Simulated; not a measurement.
## AgBr: the effect of functional

AgBr:

```xyz
2
Lattice="0.0000 2.8892 2.8892 2.8892 0.0000 2.8892 2.8892 2.8892 0.0000" Properties=species:S:1:pos:R:3 pbc="T T T"
Ag    0.0000    0.0000    0.0000
Br    2.8892    2.8892    2.8892
```

The cell isn't the ideal one: volume scaled by 1.02.

Alike in all runs:

- Program: an electronic-structure code
- Task: single point
- Potentials or basis: all-electron LAPW, scalar-relativistic
- Cutoff: 211 eV (chosen from the basis error)
- Basis error allowed: 0.001 eV/atom
- k mesh: 8 × 8 × 8
- Occupations: fermi-dirac, width 0.05 eV
- Spin: no spin polarisation

```tsv
functional	gap on the mesh (eV)	pressure (GPa)
LDA	0.38	-4.9
PBEsol	0.51	-2.5
r2SCAN	?	?
```

Task: What does the run with functional r2SCAN give?

Result: gap on the mesh 1.30 eV; pressure 0.2 GPa.

A k mesh can miss the band edges.

Runs at the PBE level aren't shown here.

Wall times with 2 atoms in the input: PBEsol single point, 7.4 s; LDA single point, 7.5 s; r2SCAN single point, 8.4 s. They ran on one thread of AMD EPYC 7R13 (Zen 3). Each time covers all that its run computed. The hosts were shared with other jobs. The program was a development build.
